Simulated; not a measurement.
# MnGe (P2_13): relaxation of cell and atoms with LDA

Aim: the relaxation of cell and atoms of MnGe with LDA.

Program: an electronic-structure code. These are calculated values, not measurements. Logs are shortened: lines on timing, memory, paths and dates and some standing lists are left out, and cuts for length are marked.

### 1 The structure

The structure is cubic, space group P2_13 (No. 198). Conventional cell: a = 4.725 Å, b = 4.725 Å, c = 4.725 Å, α = 90.00°, β = 90.00°, γ = 90.00°. Ge (site symmetry 3) is surrounded by 7 Mn at 2.41 to 2.65 Å. Mn (site symmetry 3) is surrounded by 7 Ge at 2.41 to 2.65 Å.

The cell is a database's computed one.

### 2 Relaxation of cell and atoms, LDA, collinear spin, ferromagnetic start

Input file input.yaml:

```yaml
crystal:
  lattice:
    - [4.72500306, 0.0, 0.0]
    - [0.0, 4.72500306, 0.0]
    - [0.0, 0.0, 4.72500306]
  atoms:
    - { symbol: Ge, position: [0.15763663, 0.15763663, 0.15763663] }
    - { symbol: Ge, position: [0.65763663, 0.34236337, 0.84236337] }
    - { symbol: Ge, position: [0.84236337, 0.65763663, 0.34236337] }
    - { symbol: Ge, position: [0.34236337, 0.84236337, 0.65763663] }
    - { symbol: Mn, position: [0.86288818, 0.86288818, 0.86288818], spin: 4.0 }
    - { symbol: Mn, position: [0.36288818, 0.63711182, 0.13711182], spin: 4.0 }
    - { symbol: Mn, position: [0.13711182, 0.36288818, 0.63711182], spin: 4.0 }
    - { symbol: Mn, position: [0.63711182, 0.13711182, 0.36288818], spin: 4.0 }
hamiltonian:
  xc: lda
  pseudopotentials: { kind: paw }
magnetization:
  spin_polarized: true
kpoints:
  mp_grid: { grid: [6, 6, 6] }
scf:
  occupations: { method: fermi_dirac, width: 0.05 }
output:
  forces: true
  stress: true
  eigenvalues: true
relax:
  f_tol: 0.01
  max_steps: 40
  cell: { stress_tol: 0.05 }
```

Potentials or basis: built-in PAW.

Command:

```sh
$ dft run input.yaml --threads 4 --pin off --max-ram 11264MiB --backend cpu --events-out ev --progress --plain --runs-dir out
```

The log of the run:

```text
Warning: RAYON_NUM_THREADS=4 ignored (pool sized by the plan → 4); use --threads N
Engine: dft, aarch64-unknown-linux-gnu
Pseudopotentials: kind: paw
Pseudopotential: Ge, paw, valence charge 14, recommended cutoff 420 eV (normal), Ge.paw
Pseudopotential: Mn, paw, valence charge 15, recommended cutoff 420 eV (normal), Mn.paw
Functional definition: SPW92
  exchange = slater_x
  correlation = pw_c
Crystal: 8 atoms, lattice volume = 105.489 Å³
Basis set: ecut = 420 eV, 2103 PW (Γ)
Bands: 80, of which v1, the nominal top of the filled ones, is band 58 counted from 1 (57 counted from 0)
Symmetry: 12 space group operations
Space group: P213 (ITA 198), of the structure as read, at distance tolerance 4.7e-5 Å
Magnetic group: BNS 198.9 (UNI 1511), of the structure as read, at distance tolerance 4.7e-5 Å
k-points: 24 of 216 (time reversal used)
Non-local potential: Ge, projectors of the file, l = 0: 2, l = 1: 2, l = 2: 3, l = 3: 1
Non-local potential: Mn, projectors of the file, l = 0: 3, l = 1: 2, l = 2: 3, l = 3: 1
PAW form: soft (Blöchl's): semilocal exchange-correlation on the pseudo side does not see the compensation charge
PAW frozen core: Ge, regenerated for the run's functional, and the local potential with it (the file was generated under x = pbe(κ = 0.804, μ = 0.2195149727645171), c = pbe(β = 0.06672455060314922))
PAW frozen core: Mn, regenerated for the run's functional, and the local potential with it (the file was generated under x = pbe(κ = 0.804, μ = 0.2195149727645171), c = pbe(β = 0.06672455060314922))
PAW one-centre angular grid: Ge, 590 points (default); XC on 64 Gauss nodes
PAW one-centre angular grid: Mn, 590 points (default); XC on 64 Gauss nodes
Initial density: superposition of atomic densities (chi_scale 0.1, normalization cell)
Starting moments: Σ|m| = 16 μB on 4 of 8 sites
Initial wavefunctions: pseudopotential atomic-orbital guess
Functional: x = slater, c = lda
iter 1 solved again at ethr=2.25e-3 eV; its pass at ethr=3.10e-3 eV (dr2=2.61e0 eV) is discarded
SCF iter   1: F=—  HF=-32222.845671 eV  |F-HF|=—  |Δ(HF+E_count)|=         —  Δρ=7.62e-2 (↑7.62e-2 ↓3.62e-2)  dr2=2.63e0  dr2_m=2.67e0  M=10.966 μB ∫|m|=12.776 μB  β_m=0.30  ethr=2.25e-3  ⟨swp⟩=1.4  Hψ=16807  notcnv=0
Mixer restart at iter 1: flushing history
preconditioner: auto → Kerker (q_TF=auto, 2.772 Å⁻¹)  [metal: Δε(μ)=0.030 eV  Ē_g=18.543 eV  σ=0.050 eV  W_gap=0.15  n_scr=32 (ndim 8)  ℏωp=33.1 eV  f_vac=0.000  D(μ)=5.19/eV (n_scr^D=56)]
spin=Collinear: Kerker preconditioning applied to the charge; magnetization (m = ρ↑ − ρ↓) channel mixes plain (no charge-response kernel on spin).
SCF iter   2: F=—  HF=-32223.150917 eV  |F-HF|=—  |Δ(HF+E_count)|=   3.05e-1  Δρ=4.23e-2 (↑4.23e-2 ↓3.90e-2)  dr2=5.94e-1  dr2_m=1.46e0  M=10.638 μB ∫|m|=12.528 μB  β_m=0.52  ethr=2.25e-3  ⟨swp⟩=2.0  Hψ=5298  notcnv=0
SCF iter   3: F=—  HF=-32226.893577 eV  |F-HF|=—  |Δ(HF+E_count)|=    3.74e0  Δρ=3.57e-2 (↑2.60e-2 ↓3.57e-2)  dr2=6.57e-1  dr2_m=8.59e-1  M=9.638 μB ∫|m|=11.563 μB  β_m=0.76  ethr=5.12e-4  ⟨swp⟩=2.4  Hψ=5817  notcnv=0  defer=459
SCF iter   4: F=—  HF=-32228.735867 eV  |F-HF|=—  |Δ(HF+E_count)|=    1.84e0  Δρ=2.17e-2 (↑1.58e-2 ↓2.17e-2)  dr2=2.91e-1  dr2_m=3.18e-1  M=8.366 μB ∫|m|=10.085 μB  β_m=0.61  ethr=5.12e-4  ⟨swp⟩=2.5  Hψ=5648  notcnv=0  defer=471
[... 129 lines left out ...]
SCF converged after 10 iterations
Magnetization: 3.8113 μB (59.9057 up, 56.0943 down)
Absolute magnetization: 4.3259 μB (∫|ρ↑−ρ↓|, with the PAW one-centre terms)
Spin contamination: 0.0502 ħ² per cell (⟨S²⟩ above its minimum at these occupations)
Per-site moments (μB) at R_I (Å): [(-0.03238840258965408, 0.9603333064940138), (-0.032388402589654454, 0.9603333064940136), (-0.03238840258965481, 0.9603333064940138), (-0.032388402589654225, 0.9603333064940138), (0.9590822546434293, 0.9603333064940138), (0.9590822546434287, 0.9603333064940136), (0.9590822546434288, 0.9603333064940138), (0.959082254643429, 0.9603333064940138)]
Free energy (F): -32229.330258 eV
Harris-Foulkes:  -32229.330258 eV  (|F-HF|=7.28e-12)
Internal energy: -32229.273200 eV  (E = F + TS)
E sigma→0 (E₀):  -32229.301729 eV
Entropy (-TS):   -0.057058 eV (-7.132 meV/atom)
Fermi energy:    17.844952 eV
--- Per-component energies (eV) ---
  E_band       = -841.051530
  E_kinetic    = 1709.101631
  E_local      = -14021.247891  (includes V_loc(G=0)·N_el)
  E_nonlocal   = 2669.165559
  E_hartree    = 6068.914717
  E_xc         = -770.060410
  E_vxc        = -864.806666  (∫ρ·V_xc dr)
  E_paw        = -12738.776447  (= ΣΔE_a)
  E_vpaw       = -2471.094886  (= ΣTr[D̂ρ^β])
  E_aug_tail   = 0.000970  (compensation charges beyond the density's cutoff)
  E_ewald      = -15155.540446
  E_core_change = 9.169117  (= ΣΔE_core)
  E_smearing   = -0.057058  (= −TS)
  E_closure    = 0.000000  (closes the sum)
  Σ components = -32229.330258   (vs F -32229.330258, Δ=0.00e0)
--- Forces (eV/Å), atoms counted from 1 ---
  atom   1  Ge    -0.00000358    -0.00000358    -0.00000358
  atom   2  Ge    -0.00000358     0.00000358     0.00000358
  atom   3  Ge     0.00000358    -0.00000358     0.00000358
  atom   4  Ge     0.00000358     0.00000358    -0.00000358
  atom   5  Mn    -0.00014803    -0.00014803    -0.00014803
  atom   6  Mn    -0.00014803     0.00014803     0.00014803
  atom   7  Mn     0.00014803    -0.00014803     0.00014803
  atom   8  Mn     0.00014803     0.00014803    -0.00014803
  max |Σ_I F_I| component: 6.48e-17 eV/Å
--- Stress (GPa, compression-positive) ---
       -0.006145      -0.000000      -0.000000
       -0.000000      -0.006145      -0.000000
       -0.000000      -0.000000      -0.006145
  P = ⅓ Tr σ = -0.0061 GPa (-0.061 kbar)
--- Band table (eV; the first three rows and the last of 48) ---
  k-point 0 ↑: bands = ["-60.9184", "-60.8955", "-60.8955", "-60.8955", "-30.1199", "-30.1199", "-30.1199", "-30.0780", "-30.0780", "-30.0780", "-30.0539", "-30.0539", "-30.0106", "-30.0106", "-30.0106", "-29.9862", "-6.7381", "-6.7381", "-6.7381", "-6.6977", "-6.6977", "-6.6977", "-6.6758", "-6.6758", "-6.6758", "-6.6539", "-6.6508", "-6.6508", "-6.6222", "-6.6222", "-6.6222", "-6.5974", "-6.5974", "-6.5911", "-6.5911", "-6.5911", "4.2010", "9.1705", "9.1705", "9.1705", "12.8947", "12.8947", "12.8947", "14.3432", "14.3432", "14.3432", "14.8059", "15.1677", "15.1677", "15.4048", "15.4048", "15.4048", "16.0863", "16.0863", "16.0863", "17.5693", "17.5693", "17.5693", "17.5936", "17.5936", "18.4199", "18.4199", "18.4199", "20.3285", "20.3285", "20.3285", "21.4582", "21.4582", "22.0924", "22.0924", "22.0924", "23.6190", "25.2294", "25.2294", "25.2294", "26.8962", "27.2878", "27.2878", "27.2878", "28.6451"]
  k-point 1 ↑: bands = ["-60.9172", "-60.8992", "-60.8952", "-60.8934", "-30.1331", "-30.1243", "-30.1037", "-30.0885", "-30.0823", "-30.0616", "-30.0520", "-30.0496", "-30.0129", "-30.0115", "-30.0113", "-29.9894", "-6.7412", "-6.7364", "-6.7364", "-6.6996", "-6.6971", "-6.6932", "-6.6825", "-6.6740", "-6.6672", "-6.6593", "-6.6522", "-6.6452", "-6.6302", "-6.6257", "-6.6196", "-6.6056", "-6.6023", "-6.6004", "-6.5809", "-6.5778", "4.3974", "8.1955", "9.2871", "9.8661", "12.2802", "13.0240", "13.4965", "13.6704", "13.9264", "14.7679", "15.1616", "15.1816", "15.3294", "15.3993", "15.4508", "15.4705", "15.9547", "16.0456", "16.2881", "17.3176", "17.3721", "17.5387", "17.6104", "17.8344", "18.2111", "18.3541", "18.8736", "19.8372", "20.1322", "20.4686", "20.7165", "21.6626", "22.3121", "22.4097", "22.4471", "24.2400", "24.3386", "25.7634", "25.9088", "26.0757", "26.2860", "27.0030", "27.3085", "28.6771"]
  k-point 2 ↑: bands = ["-60.9140", "-60.9041", "-60.8942", "-60.8927", "-30.1398", "-30.1329", "-30.0984", "-30.0903", "-30.0797", "-30.0527", "-30.0445", "-30.0410", "-30.0165", "-30.0138", "-30.0128", "-29.9984", "-6.7409", "-6.7336", "-6.7326", "-6.7116", "-6.6983", "-6.6845", "-6.6836", "-6.6749", "-6.6605", "-6.6566", "-6.6554", "-6.6382", "-6.6363", "-6.6312", "-6.6199", "-6.6150", "-6.6104", "-6.6090", "-6.5696", "-6.5676", "4.9730", "7.0185", "9.6136", "10.2345", "12.0468", "13.0832", "13.1527", "13.3840", "14.2404", "14.5516", "15.2603", "15.2725", "15.4116", "15.4996", "15.5718", "15.6594", "15.8473", "16.1979", "16.3259", "16.9186", "17.2895", "17.4172", "17.6724", "17.8324", "18.0727", "18.1830", "19.4418", "19.5837", "19.8336", "20.0017", "20.9103", "22.0440", "22.6393", "22.7136", "23.2575", "23.7048", "24.0231", "24.8849", "25.3395", "26.2753", "27.2011", "27.7521", "28.0488", "29.4355"]
  k-point 23 ↓: bands = ["-59.8498", "-59.8498", "-59.8498", "-59.8498", "-29.1943", "-29.1943", "-29.1943", "-29.1943", "-29.0101", "-29.0101", "-29.0101", "-29.0101", "-28.9217", "-28.9217", "-28.9217", "-28.9217", "-6.7238", "-6.7238", "-6.7238", "-6.7238", "-6.7184", "-6.7184", "-6.7184", "-6.7184", "-6.6540", "-6.6540", "-6.6540", "-6.6540", "-6.6308", "-6.6308", "-6.6308", "-6.6308", "-6.6037", "-6.6037", "-6.6037", "-6.6037", "8.0487", "8.0487", "8.0487", "8.0487", "11.6372", "11.6372", "11.6372", "11.6372", "15.8883", "15.8883", "15.8883", "15.8883", "15.9630", "15.9630", "15.9630", "15.9630", "17.9046", "17.9046", "17.9046", "17.9046", "18.1040", "18.1040", "18.1040", "18.1040", "18.9868", "18.9868", "18.9868", "18.9868", "22.7539", "22.7539", "22.7539", "22.7539", "24.0573", "24.0573", "24.0573", "24.0573", "26.9249", "26.9249", "26.9249", "26.9249", "28.8856", "28.8856", "28.8856", "28.8856"]
--- Relaxed structure (6 steps of the walk, 5 accepted, 1 SCFs on fresh bases) ---
  F+E_penalty+E_count = -32229.33025769 eV   max|allowed force component| = 1.480e-4 eV/Å   (the final SCF, on the basis selected at the relaxed cell)
  cell:  # Å, volume = 96.7658 Å³
    - [4.591000544858204, 3.274080905458301e-33, -1.3481509610710651e-33]
    - [3.3382785702712086e-33, 4.591000544858204, 1.0432120532097526e-33]
    - [-3.2098832406453937e-34, 7.864213939581212e-34, 4.591000544858204]
  atoms:
    - { symbol: Ge, position: [0.15715100342682584, 0.15715100342682584, 0.15715100342682584] }
    - { symbol: Ge, position: [0.657151003426826, 0.34284899657317425, 0.8428489965731742] }
    - { symbol: Ge, position: [0.8428489965731742, 0.657151003426826, 0.34284899657317425] }
    - { symbol: Ge, position: [0.34284899657317425, 0.8428489965731742, 0.657151003426826] }
    - { symbol: Mn, position: [0.8643786479147519, 0.8643786479147519, 0.8643786479147519] }
    - { symbol: Mn, position: [0.36437864791475205, 0.6356213520852481, 0.135621352085248] }
    - { symbol: Mn, position: [0.135621352085248, 0.36437864791475205, 0.6356213520852481] }
    - { symbol: Mn, position: [0.6356213520852481, 0.135621352085248, 0.36437864791475205] }
```

Wall time 2.3 min (4 threads of Arm Neoverse V1, shared host); peak memory 0.66 GiB.

Results:

```
Free energy                            : -32229.3303 eV
Relaxed volume                         : 12.10 Å³/atom
Relaxed cell                           : a = 4.591 Å, b = 4.591 Å, c = 4.591 Å, α = 90.00°, β = 90.00°, γ = 90.00°
Space group after relaxing (to 0.05 Å) : P2_13 (No. 198)
Energy gained by relaxing              : 44.4 meV/atom
Ionic steps                            : 6
Pressure after relaxing                : 0.0 GPa
Band gap on the k mesh                 : none (metal or under the smearing width)
Net moment                             : 3.81 μB per cell
Absolute moment                        : 4.33 μB per cell
Site moments                           : Ge -0.03; Mn +0.96 μB
```

The path:
| step | energy change (eV) | largest force (eV/Å) | volume (Å³) |
| --- | --- | --- | --- |
| 1 | 0.0000 | 0.1625 | 105.49 |
| 2 | -0.2821 | 0.3589 | 99.72 |
| 3 | -0.3569 | 0.0693 | 97.10 |
| 4 | -0.3584 | 0.0065 | 96.72 |
| 5 | -0.3584 | 0.0001 | 96.77 |
| 6 | -0.3556 | 0.0003 | 96.77 |

Final structure:
```cif
data_structure
_symmetry_space_group_name_H-M 'P 1'
_symmetry_Int_Tables_number 1
_cell_length_a 4.5910
_cell_length_b 4.5910
_cell_length_c 4.5910
_cell_angle_alpha 90.000
_cell_angle_beta 90.000
_cell_angle_gamma 90.000
_cell_volume 96.77
loop_
_atom_site_label
_atom_site_type_symbol
_atom_site_fract_x
_atom_site_fract_y
_atom_site_fract_z
_atom_site_occupancy
Ge1 Ge 0.15715 0.15715 0.15715 1
Ge2 Ge 0.65715 0.34285 0.84285 1
Ge3 Ge 0.84285 0.65715 0.34285 1
Ge4 Ge 0.34285 0.84285 0.65715 1
Mn1 Mn 0.86438 0.86438 0.86438 1
Mn2 Mn 0.36438 0.63562 0.13562 1
Mn3 Mn 0.13562 0.36438 0.63562 1
Mn4 Mn 0.63562 0.13562 0.36438 1
```

Caveat: the plane-wave basis is chosen anew once the cell has moved, so the energies of steps on either side of that aren't comparable; the PAW data sets come from PBE, with cores solved anew for the run's functional, which leaves a small shift of forces and pressure.
